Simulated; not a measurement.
InRh: the effect of functional

Crystal: InRh.

```xyz
2
Lattice="3.1308 0.0000 0.0000 0.0000 3.1308 0.0000 0.0000 0.0000 3.1308" Properties=species:S:1:pos:R:3 pbc="T T T"
In    1.5654    1.5654    1.5654
Rh    0.0000    0.0000    0.0000
```

The cell isn't the ideal one: volume scaled by 0.94.

Alike in all runs:

```yaml
Program: an electronic-structure code
Task: single point
Potentials_or_basis: built-in PAW
k_mesh: 8 × 8 × 8
Occupations: fermi-dirac, width 0.05 eV
Spin: no spin polarisation
```

Question: One run gave: pressure 5.8 GPa. Which functional did it use?
A. r2SCAN
B. PBEsol
C. LDA

Answer: C.

```tsv
functional	cutoff	pressure (GPa)
LDA	420 eV (not typed: the program's choice for these potentials)	5.8
PBEsol	420 eV (not typed: the program's choice for these potentials)	11.1
r2SCAN	500 eV (not typed: the program's choice for these potentials)	14.1
```

Caveats: the PAW data sets come from PBE, with cores solved anew for the run's functional, which leaves a small shift of forces and pressure.

Wall-clock times with 2 atoms in the input: PBEsol single point, 3 s; LDA single point, 3.2 s; r2SCAN single point, 5.8 s. They ran on 2 threads of Intel Xeon at 2.5 GHz (Skylake/Cascade Lake). The times give a sense of scale, and aren't a controlled comparison. The hosts were shared with other jobs. The program was a development build.
